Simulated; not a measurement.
**La2NiO4 (I4/mmm): equation of state**

An exercise on one series of results from a longer session: the logs are not shown, and one member is left open.

Computed with an electronic-structure code (DFT r²SCAN, scalar-relativistic, plane waves, PAW, unless a step's input says otherwise).

### The system as given

Symmetry: I4/mmm, No. 139, tetragonal system. Conventional cell: a = 3.886 Å, b = 3.886 Å, c = 12.498 Å, α = 90.00°, β = 90.00°, γ = 90.00°. Around La (site symmetry 4mm) lie 5 O at 2.33 to 2.58 Å. Around Ni (site symmetry 4/mmm) lie 6 O at 1.94 to 2.21 Å. O (site symmetry mmm) has 2 Ni at 1.94 Å and 4 La at 2.58 Å as nearest neighbours. Around O (site symmetry 4mm) lie 1 Ni at 2.21 Å and 1 La at 2.33 Å.

Coordinates:

```cif
data_structure
_symmetry_space_group_name_H-M 'I4/mmm'
_symmetry_Int_Tables_number 139
_cell_length_a 3.8855
_cell_length_b 3.8855
_cell_length_c 12.4978
_cell_angle_alpha 90.000
_cell_angle_beta 90.000
_cell_angle_gamma 90.000
_cell_volume 188.68
loop_
_atom_site_label
_atom_site_type_symbol
_atom_site_symmetry_multiplicity
_atom_site_Wyckoff_symbol
_atom_site_fract_x
_atom_site_fract_y
_atom_site_fract_z
_atom_site_occupancy
La1 La 4 e 0.00000 0.00000 0.36377 1
Ni1 Ni 2 a 0.00000 0.00000 0.00000 1
O1 O 4 c 0.00000 0.50000 0.00000 1
O2 O 4 e 0.00000 0.00000 0.17720 1
```

This cell comes from an earlier session at r²SCAN: 13.477 Å³/atom at 0.06 GPa, on a 10×10×10 mesh.

Volume factors to run: 0.980, 1.020, 0.960, 1.040.

Set-up of the first run:

Input file input.yaml:

```yaml
crystal:
  lattice:
    - [-1.9297201203, 1.9297201203, 6.2069757897]
    - [1.9297201203, -1.9297201203, 6.2069757897]
    - [1.9297201203, 1.9297201203, -6.2069757897]
  atoms:
    - { symbol: La, position: [0.3637708279, 0.3637708279, 0.0] }
    - { symbol: La, position: [0.6362291721, 0.6362291721, 0.0] }
    - { symbol: Ni, position: [0.0, 0.0, 0.0], spin: 1.77 }
    - { symbol: O, position: [0.5, 0.0, 0.5] }
    - { symbol: O, position: [0.0, 0.5, 0.5] }
    - { symbol: O, position: [0.1771953568, 0.1771953568, 0.0] }
    - { symbol: O, position: [0.8228046432, 0.8228046432, 0.0] }
basis:
  ecutwfc: 500
  ecutrho_ratio: 4
kpoints:
  mp_grid: { grid: [10, 10, 10] }
hamiltonian:
  xc: r2scan
scf:
  occupations: { method: gaussian, width: 0.05 }
output:
  forces: true
  stress: true
  eigenvalues: true
  populations: true
magnetization:
  spin_polarized: true
relax:
  f_tol: 0.01
  max_steps: 40
  cell: { stress_tol: 0.1, fix: [volume] }
```

Run with:

```sh
$ dft run input.yaml --threads 4 --pin off --max-ram 8192MiB --backend cpu --events-out ev --progress --plain --runs-dir out
```

Among the steps run: Scaling the volume by 0.980; Scaling the volume by 1.020; Volume × 0.960; Volume × 1.040.

One table of the session follows, with a row left open; its other results are not shown here.

It belongs to the step «The fit». 

```
volume (Å³/atom)  energy (meV/atom)  pressure (GPa)  moment of atom 3 (μB)
          12.938              11.23            6.83                   1.57
          13.208                  ?               ?                      ?
          13.477               0.00            0.06                   1.61
          13.747               2.49           -2.95                   1.62
          14.016               9.75           -5.63                   1.62
```

Q: Estimate the row for volume (Å³/atom) = 13.208 from the others.

Worked estimate for «energy (meV/atom)». A straight line through the neighbours (12.938, 11.23) and (13.477, 0.00) gives 11.23 + (0.00 − 11.23) × (13.208 − 12.938) / (13.477 − 12.938) = 5.60; a parabola fitted to 3 rows on both sides gives 2.91.

As computed: energy (meV/atom): 2.82; pressure (GPa): 3.27; moment of atom 3 (μB): 1.59. In «energy (meV/atom)» the line misses by +2.78 and the parabola by +0.09.

To keep in mind: Warnings in the runs' records: stability check not made.

Cost: 5 of the runs behind this (inputs of 7 atoms) needed 97 s to 4 min of wall time each (median 3.6 min), on 4 threads of Arm Neoverse V2. The hosts were shared, so the times are rough. The program was a development build.
